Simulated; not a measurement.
# MoP (P-6m2): notebook

The runs below take MoP through density of states, with PBEsol, PBEsol+U.

Everything below comes from runs of the program. Logs are shortened: lines on timing, memory, paths and dates and some standing lists are left out, and cuts for length are marked.

### 1 Starting point

The structure is hexagonal, space group P-6m2 (No. 187). Conventional cell: a = 3.223 Å, b = 3.223 Å, c = 3.191 Å, α = 90.00°, β = 90.00°, γ = 120.00°. Mo (site symmetry -6m2) is surrounded by 6 P at 2.45 Å. P (site symmetry -6m2) is surrounded by 6 Mo at 2.45 Å.

### 2 Density of states, PBEsol

Contents of input.yaml:

```yaml
crystal:
  lattice:
    - [3.223, 0.0, 0.0]
    - [-1.6115, 2.7911998764, 0.0]
    - [0.0, 0.0, 3.191]
  atoms:
    - { symbol: Mo, position: [0.0, 0.0, 0.0] }
    - { symbol: P, position: [0.3333333333, 0.6666666667, 0.5] }
kpoints:
  mp_grid: { grid: [10, 10, 8] }
scf:
  occupations: { method: fermi_dirac, width: 0.05 }
hamiltonian:
  xc: pbesol
  pseudopotentials: { kind: all_electron, lapw: { basis_error: 0.001 } }
output:
  forces: true
  stress: true
  eigenvalues: true
  dos: { projected: false, de: 0.2, e_range: [-20, 6] }
```

Potentials or basis: all-electron LAPW, scalar-relativistic.

The run is started by

```bash
dft run input.yaml --threads 1 --pin off --max-ram 3072MiB --backend cpu --events-out ev --progress --plain --runs-dir out
```

Standard output:

```text
Warning: RAYON_NUM_THREADS=1 ignored (pool sized by the plan → 1); use --threads N
LAPW: plane waves up to 8.159 Å⁻¹, error target 1.0e-3 eV per atom; small_component_spin mean_spin; P in spheres of 1.093 Å, 13 of its electrons in bands, Dirac shells []; Mo in spheres of 1.359 Å, 30 of its electrons in bands, Dirac shells [] (how accurate: hamiltonian.pseudopotentials.lapw.basis_error, Limitations)
Engine: dft, x86_64-unknown-linux-gnu
Pseudopotentials: kind: all_electron
Pseudopotential: Mo, LAPW, valence charge 30, lapw/all_electron/scalar/gaussian/Mo, Koelling and Harmon's equation, gaussian nucleus
Pseudopotential: P, LAPW, valence charge 13, lapw/all_electron/scalar/gaussian/P, Koelling and Harmon's equation, gaussian nucleus
Functional definition: PBEsol
  exchange = pbesol_x
  correlation = pbesol_c
Crystal: 2 atoms, lattice volume = 28.706 Å³
Basis set: ecut = 253.65475758910827 eV, 255 PW (Γ), exchange–correlation at level 2
Bands: 26, of which v1, the nominal top of the filled ones, is band 22 counted from 1 (21 counted from 0)
Symmetry: 12 space group operations
Space group: P-6m2 (ITA 187), of the structure as read, at distance tolerance 3.1e-5 Å
k-points: 70 of 800 (time reversal used)
Non-local potential: Mo, projectors of the file, none
Non-local potential: P, projectors of the file, none
Initial density: superposition of atomic densities (chi_scale 0.1, normalization cell, long waves kept (reshape's long-wave potential 0.00 eV rms))
Initial wavefunctions: plane waves of lowest kinetic energy (no species holds an atomic orbital)
Functional: x = pbesol(κ = 0.804, μ = 0.12345679012345678), c = pbesol(β = 0.046)
iter 1 solved again at ethr=3.53e-3 eV; its pass at ethr=1.00e-1 eV (dr2=1.52e0 eV) is discarded
SCF iter   1: F=—  HF=-119415.161258 eV  |F-HF|=—  |Δ(HF+E_count)|=         —  Δρ=6.44e-2  dr2=1.52e0  ethr=3.53e-3  ⟨swp⟩=2.0  Hψ=11612  notcnv=0
preconditioner: auto → none  [metal: Δε(μ)=0.038 eV  Ē_g=9.265 eV  σ=0.050 eV  W_gap=0.19  n_scr=8 (ndim 8)  ℏωp=23.0 eV  f_vac=0.000  D(μ)=0.63/eV (n_scr^D=2)  sad-step TF]
iter 2 solved again at ethr=1.64e-4 eV; its pass at ethr=3.53e-3 eV (dr2=7.03e-2 eV) is discarded
SCF iter   2: F=—  HF=-119414.260975 eV  |F-HF|=—  |Δ(HF+E_count)|=   9.00e-1  Δρ=1.81e-2  dr2=7.05e-2  ethr=1.64e-4  ⟨swp⟩=2.0  Hψ=9373  notcnv=0
SCF iter   3: F=—  HF=-119414.196129 eV  |F-HF|=—  |Δ(HF+E_count)|=   6.48e-2  Δρ=1.08e-2  dr2=2.11e-2  ethr=1.64e-4  ⟨swp⟩=2.0  Hψ=5600  notcnv=0
SCF iter   4: F=—  HF=-119414.191976 eV  |F-HF|=—  |Δ(HF+E_count)|=         —  Δρ=1.05e-3  dr2=4.21e-4  ethr=4.90e-5  ⟨swp⟩=2.0  Hψ=5304  notcnv=0
the basis was enlarged: its passes take 2.7 MiB over the memory plan, 1 of 1 planned eigensolver slots
SCF iter   5: F=—  HF=-119414.191513 eV  |F-HF|=—  |Δ(HF+E_count)|=   4.64e-4  Δρ=1.67e-4  dr2=6.35e-6  ethr=9.78e-7  ⟨swp⟩=2.0  Hψ=5304  notcnv=0
SCF iter   6: F=—  HF=-119414.191510 eV  |F-HF|=—  |Δ(HF+E_count)|=   2.56e-6  Δρ=3.66e-5  dr2=4.82e-7  ethr=1.48e-8  ⟨swp⟩=2.1  Hψ=5312  notcnv=0
SCF iter   7: F=-119414.191510 eV  HF=-119414.191510 eV  |F-HF|=3.44e-8  |Δ(HF+E_count)|=   1.84e-7  Δρ=5.76e-6  dr2=1.48e-8  ethr=1.12e-9  ⟨swp⟩=2.0  Hψ=5302  notcnv=0
SCF 1 converged in 7 iterations: F = -119414.191510 eV  dr2 = 1.48e-8
SCF converged after 7 iterations
Free energy (F): -119414.191510 eV
Harris-Foulkes:  -119414.191510 eV  (|F-HF|=3.44e-8)
Internal energy: -119414.187341 eV  (E = F + TS)
E sigma→0 (E₀):  -119414.189426 eV
Entropy (-TS):   -0.004168 eV (-2.084 meV/atom)
Fermi energy:    19.099207 eV
--- Per-component energies (eV) ---
  E_band       = -5052.289713
  E_kinetic    = 123431.244249
  E_xc         = -3929.944862
  E_electrostatic = -238915.486728  (all electrons and nuclei)
  E_smearing   = -0.004168  (= −TS)
  E_closure    = 0.000000  (closes the sum)
  E_atoms      = -119395.156715  (free atoms, spherical and without spin; not in F)
  Σ components = -119414.191510   (vs F -119414.191510, Δ=0.00e0)
  Basis errors (estimates in eV, not in F): energy 3.8e-4 per atom: plane waves 3.4e-4 (1.9e-4 summed), levels above the bands 6.7e-51, relativity 1.5e-8, radial functions 4.0e-5, core shells 1.9e-7; eigenvalues (radial functions only) 1.1e-6; not estimated: angular momenta, meshes, grids; target (lapw.basis_error) 1.0e-3; muffin-tin radii P 1.093 Å, Mo 1.359 Å
--- Forces (eV/Å), atoms counted from 1 ---
  atom   1  Mo    -0.00000000    -0.00000000     0.00000000
  atom   2  P      0.00000000     0.00000000     0.00000000
  max |Σ_I F_I| component: 7.40e-17 eV/Å
--- Stress (GPa, compression-positive) ---
       -3.387989       0.000000       0.000000
        0.000000      -3.387989       0.000000
        0.000000       0.000000      -4.591764
  P = ⅓ Tr σ = -3.7892 GPa (-37.892 kbar)
--- Band table (eV; the first three rows and the last of 70) ---
  k-point 0: bands = ["-356.5496", "-356.5074", "-356.5074", "-198.7158", "-198.6803", "-198.6803", "-198.6628", "-198.6628", "-149.3797", "-100.1268", "-100.1268", "-100.1155", "-41.9882", "-16.1676", "-15.9503", "-15.9503", "5.1911", "14.8950", "15.8116", "15.8116", "18.4151", "19.3919", "19.3919", "23.2528", "23.2528", "24.6081"]
  k-point 1: bands = ["-356.5496", "-356.5074", "-356.5074", "-198.7158", "-198.6803", "-198.6803", "-198.6628", "-198.6628", "-149.3797", "-100.1268", "-100.1268", "-100.1155", "-41.9852", "-16.2123", "-15.9465", "-15.9465", "5.4441", "14.5706", "15.9286", "15.9286", "18.3414", "18.8140", "18.8140", "23.6410", "23.6410", "24.8178"]
  k-point 2: bands = ["-356.5496", "-356.5074", "-356.5074", "-198.7158", "-198.6803", "-198.6803", "-198.6628", "-198.6628", "-149.3797", "-100.1268", "-100.1268", "-100.1155", "-41.9779", "-16.3186", "-15.9372", "-15.9372", "6.1456", "13.4557", "16.2196", "16.2196", "17.8977", "17.8977", "18.7864", "23.3926", "23.3926", "25.3635"]
  k-point 69: bands = ["-356.5496", "-356.5074", "-356.5074", "-198.7158", "-198.6803", "-198.6803", "-198.6628", "-198.6628", "-149.3797", "-100.1269", "-100.1269", "-100.1155", "-41.9323", "-16.3791", "-16.1804", "-16.1128", "8.2823", "12.3270", "13.3784", "15.8369", "17.6935", "20.7108", "22.3892", "22.6576", "23.5501", "24.6908"]
```

Run time: 17 s. Hardware: 1 thread of Intel Xeon Platinum 8488C (Sapphire Rapids), shared host; peak memory 0.37 GiB.

What came out:

```yaml
Free_energy: -119414.1915 eV
Pressure: -3.8 GPa
Band_gap_on_the_k_mesh: none (metal or under the smearing width)
```

Stress tensor (GPa, compression positive):
```
-3.39  0.00  0.00
 0.00 -3.39  0.00
 0.00  0.00 -4.59
```

States per cell in windows of 0.5 eV (zero at the Fermi level; states under -8 eV left out):
```
from (eV)  total
     -8.0   0.01
     -7.5   0.09
     -7.0   0.50
     -6.5   0.89
     -6.0   0.40
     -5.5   0.52
     -5.0   0.68
     -4.5   0.71
     -4.0   1.14
     -3.5   0.80
     -3.0   0.27
     -2.5   0.90
     -2.0   0.90
     -1.5   0.33
     -1.0   0.31
     -0.5   0.55
      0.0   0.33
      0.5   0.38
      1.0   0.79
      1.5   1.39
      2.0   0.48
      2.5   0.64
      3.0   0.88
      3.5   0.48
      4.0   0.56
      4.5   0.55
      5.0   0.38
      5.5   0.31
```

### 3 Density of states, PBEsol+U

Edit input.yaml of step 2 so:

```diff
@@ -15,2 +15,6 @@
   pseudopotentials: { kind: all_electron, lapw: { basis_error: 0.001 } }
+  hubbard:
+    sites: [{ species: Mo, l: d, u_eff: 2 }]
+    double_counting: fll
+    projectors: ortho-atomic
 output:
```

Potentials or basis: all-electron LAPW, scalar-relativistic.

The run is started by

```bash
dft run input.yaml --threads 1 --pin off --max-ram 3072MiB --backend cpu --events-out ev --progress --plain --runs-dir out
```

Wall time 18 s (1 thread of Intel Xeon Platinum 8488C (Sapphire Rapids), shared host); peak memory 0.4 GiB.

Results (log left out):

* Free energy: -119411.7387 eV
* Pressure: -4.4 GPa
* Band gap on the k mesh: none (metal or under the smearing width)

Stress tensor (GPa, compression positive):
```
-4.26  0.00  0.00
 0.00 -4.26  0.00
 0.00  0.00 -4.81
```

Levels at points of the mesh, in eV from the Fermi level:
| k point | band 18 | band 19 | band 20 | band 21 | band 22 | band 23 | band 24 | band 25 | band 26 |
| --- | --- | --- | --- | --- | --- | --- | --- | --- | --- |
| (0.00, 0.00, 0.00) | -4.03 | -3.27 | -3.27 | -0.61 | 0.26 | 0.26 | 4.20 | 4.20 | 5.60 |
| (0.00, 0.00, -0.50) | -7.74 | -2.72 | -2.72 | -1.67 | -1.67 | 1.51 | 2.99 | 2.99 | 7.93 |
| (0.00, -0.50, 0.00) | -7.17 | -3.93 | -3.67 | -1.18 | -0.45 | 1.76 | 2.49 | 4.70 | 6.18 |
| (0.00, -0.50, -0.50) | -6.09 | -5.22 | -4.42 | -0.98 | 1.47 | 2.04 | 3.59 | 5.14 | 6.26 |

States per cell in windows of 1 eV (zero at the Fermi level; states under -8 eV left out):
```
from (eV)  total
     -8.0   0.06
     -7.0   1.37
     -6.0   0.90
     -5.0   1.38
     -4.0   1.97
     -3.0   1.11
     -2.0   1.33
     -1.0   0.85
      0.0   0.66
      1.0   2.06
      2.0   1.23
      3.0   1.37
      4.0   1.11
      5.0   0.70
```

Caveat: U without spin polarisation on a metal has little footing; the U is typed as a test and isn't derived for this compound.

### 4 Density of states, PBEsol+U

Edit input.yaml of step 3 so:

```diff
@@ -16,3 +16,3 @@
   hubbard:
-    sites: [{ species: Mo, l: d, u_eff: 2 }]
+    sites: [{ species: Mo, l: d, u_eff: 4 }]
     double_counting: fll
```

The run is started by

```bash
dft run input.yaml --threads 1 --pin off --max-ram 3072MiB --backend cpu --events-out ev --progress --plain --runs-dir out
```

Wall time 18 s (1 thread of Intel Xeon Platinum 8488C (Sapphire Rapids), shared host); peak memory 0.39 GiB.

The run converged. Its results:

| Quantity | Value |
| --- | --- |
| Free energy | -119409.2961 eV |
| Pressure | -5.1 GPa |
| Band gap on the k mesh | none (metal or under the smearing width) |

Stress tensor (GPa, compression positive):
```
-5.16  0.00  0.00
 0.00 -5.16  0.00
 0.00  0.00 -4.87
```

Levels at points of the mesh, in eV from the Fermi level:
```tsv
k point	band 19	band 20	band 21	band 22	band 23	band 24	band 25	band 26
(0.00, 0.00, 0.00)	-3.25	-3.25	-0.54	0.20	0.20	4.26	4.26	5.69
(0.00, 0.00, -0.50)	-2.76	-2.76	-1.67	-1.67	1.76	3.03	3.03	8.00
(0.00, -0.50, 0.00)	-3.95	-3.55	-1.12	-0.51	1.78	2.64	4.73	6.27
(0.00, -0.50, -0.50)	-5.16	-4.45	-0.91	1.48	2.30	3.61	5.25	6.35
```

States per cell in windows of 1 eV (zero at the Fermi level; states under -8 eV left out):
```tsv
from (eV)	total
-8.0	0.04
-7.0	1.34
-6.0	0.90
-5.0	1.38
-4.0	1.97
-3.0	1.04
-2.0	1.47
-1.0	0.85
0.0	0.61
1.0	1.73
2.0	1.55
3.0	1.39
4.0	1.10
5.0	0.71
```

Caveat: U without spin polarisation on a metal has little footing; the U is typed as a test and isn't derived for this compound.

### 5 Density of states, PBEsol+U

Edit input.yaml of step 4 so:

```diff
@@ -16,3 +16,3 @@
   hubbard:
-    sites: [{ species: Mo, l: d, u_eff: 4 }]
+    sites: [{ species: Mo, l: d, u_eff: 6 }]
     double_counting: fll
```

The run is started by

```bash
dft run input.yaml --threads 1 --pin off --max-ram 3072MiB --backend cpu --events-out ev --progress --plain --runs-dir out
```

Run time: 21 s. Hardware: 1 thread of Intel Xeon Platinum 8488C (Sapphire Rapids), shared host; peak memory 0.4 GiB.

Results (log left out):

| Quantity | Value |
| --- | --- |
| Free energy | -119406.8708 eV |
| Pressure | -5.5 GPa |
| Band gap on the k mesh | none (metal or under the smearing width) |

Stress tensor (GPa, compression positive):
```
-6.04  0.00  0.00
 0.00 -6.04  0.00
 0.00  0.00 -4.34
```

Levels at points of the mesh, in eV from the Fermi level:
```csv
k point,band 18,band 19,band 20,band 21,band 22,band 23,band 24,band 25,band 26
"(0.00, 0.00, 0.00)",-3.39,-3.24,-3.24,-0.46,0.10,0.10,4.31,4.31,5.80
"(0.00, 0.00, -0.50)",-7.46,-2.83,-2.83,-1.68,-1.68,2.13,3.06,3.06,8.08
"(0.00, -0.50, 0.00)",-6.97,-4.00,-3.37,-1.05,-0.61,1.79,2.86,4.76,6.38
"(0.00, -0.50, -0.50)",-6.00,-5.09,-4.50,-0.83,1.49,2.71,3.61,5.37,6.45
```

States per cell in windows of 1 eV (zero at the Fermi level; states under -8 eV left out):
```
from (eV)  total
     -8.0   0.02
     -7.0   1.28
     -6.0   0.93
     -5.0   1.38
     -4.0   1.91
     -3.0   0.99
     -2.0   1.63
     -1.0   0.85
      0.0   0.57
      1.0   1.22
      2.0   2.04
      3.0   1.41
      4.0   1.09
      5.0   0.71
```

Caveat: U without spin polarisation on a metal has little footing; the U is typed as a test and isn't derived for this compound.

[end of part 1 of 2]
